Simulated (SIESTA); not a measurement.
# Ge3Sb2Te6 under changes of volume

One of the cells (30.642 Å³/atom); the others are scaled copies at fixed shape and fractional positions:

```
Te Sb Ge
1.0
     6.78022   -3.04807    0.00000
     6.78022    3.04807    0.00000
    -2.64222    0.00000    8.15466
Te Sb Ge
6 2 3
Direct
  0.83470 0.83470 0.17572
  0.83240 0.83240 0.65598
  0.50000 0.50000 0.00000
  0.16530 0.16530 0.82428
  0.50000 0.50000 0.50000
  0.16760 0.16760 0.34402
  0.66709 0.66709 0.83697
  0.33291 0.33291 0.16303
  0.32864 0.32864 0.66826
  0.00000 0.00000 0.50000
  0.67136 0.67136 0.33175
```

The cell comes from a database or a generator and needn't be the stable form of this composition.

```yaml
Program: SIESTA 5.4.2
Functional: LDA
Potentials_or_basis: PseudoDojo 0.4 standard (LDA files)
Basis: DZP (energy shift 0.003 Ry; two zetas on semicore shells)
Grid_cutoff: 800 Ry
Energy_shift: 0.003 Ry
k_mesh: 4 × 4 × 3
Occupations: fermi-dirac, width 0.05 eV
Spin: no spin polarisation
```

```tsv
volume (Å³/atom)	energy over the lowest point (meV/atom)	pressure (GPa)	largest force (eV/Å)
28.803	0.86	0.9	0.267
29.416	0.00	-0.3	0.186
30.029	3.50	-1.4	0.111
30.642	10.84	-2.4	0.074
31.255	21.58	-3.2	0.133
31.867	?	?	?
32.480	51.78	-4.6	0.244
```

Q: What does the run at 31.867 Å³/atom give?

A: Energy over the lowest point 35.34 meV/atom; pressure -3.9 GPa; largest force 0.191 eV/Å.

Worked out: A Birch-Murnaghan fit of order 3 (a polynomial in V^(-2/3)) to the other rows has its minimum at 29.22 Å³/atom with B0 = V·E''(V) = 56 GPa and B' = 4.8 at fixed shape and positions, which overstates the stiffness. It gives 35.33 meV/atom at 31.867 Å³/atom, against the run's 35.34, and -dE/dV = -4.0 GPa, against -3.9.

Energies are extrapolated to zero smearing.

Caveats: the basis of atomic orbitals isn't converged, which shifts pressures, moduli and gaps.

Time and hardware: 7 timed runs behind this (LDA single point; inputs of 11 atoms) needed 3.4 to 4.2 min of wall time each (median 3.9 min), on one thread of Intel Xeon 6975P-C (Granite Rapids). Launch command of the longest: `siesta < Ge3Sb2Te6.fdf > Ge3Sb2Te6.out 2>&1`. The hosts were shared, so the times are rough.
